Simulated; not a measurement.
Starting structure of a cell relaxation (symmetry kept):

Space group R3m:H (No. 160). a = 3.002 Å, b = 3.002 Å, c = 17.300 Å, α = 90.00°, β = 90.00°, γ = 120.00°
| atom | site | symmetry | x | y | z |
| --- | --- | --- | --- | --- | --- |
| Al | 3a | 3m | 0.6667 | 0.3333 | 0.1404 |
| Al | 3a | 3m | 0.0000 | 0.0000 | 0.3067 |
| O | 3a | 3m | 0.6667 | 0.3333 | 0.3052 |
| O | 3a | 3m | 0.3333 | 0.6667 | 0.0845 |
| O | 3a | 3m | 0.0000 | 0.0000 | 0.1935 |

Computed with DFT PBEsol, scalar-relativistic, plane waves, PAW.

Cutoff 420 eV; k points 12×12×12 on the computed 5-atom cell (Γ-centred); Gaussian smearing, width 0.02 eV; no spin polarisation.

Task: What does it relax to?

Result: The volume increases by 0.10 Å³/atom to 9.10 Å³/atom, and the energy falls by 0.9 meV/atom. Final structure:
```cif
data_structure
_symmetry_space_group_name_H-M 'R3m:H'
_symmetry_Int_Tables_number 160
_cell_length_a 3.0157
_cell_length_b 3.0157
_cell_length_c 17.3232
_cell_angle_alpha 90.000
_cell_angle_beta 90.000
_cell_angle_gamma 120.000
_cell_volume 136.44
loop_
_atom_site_label
_atom_site_type_symbol
_atom_site_symmetry_multiplicity
_atom_site_Wyckoff_symbol
_atom_site_fract_x
_atom_site_fract_y
_atom_site_fract_z
_atom_site_occupancy
Al1 Al 3 a 0.00000 0.00000 0.19294 1
Al2 Al 3 a 0.66667 0.33333 0.02662 1
O1 O 3 a 0.00000 0.00000 0.02820 1
O2 O 3 a 0.33333 0.66667 0.24878 1
O3 O 3 a 0.66667 0.33333 0.13979 1
```

This form isn't the usual stable structure of the compound.

Run time: a run of the PBEsol cell relaxation behind this (5 atoms in its input) took 46 s (wall time) on 4 threads of Arm Neoverse N1, with a peak memory of 0.48 GiB. Launch command: `dft run input.yaml --threads 4 --pin off --max-ram 9216MiB --backend cpu --events-out ev --progress --plain --runs-dir out`. The host was shared, and the program was a development build.
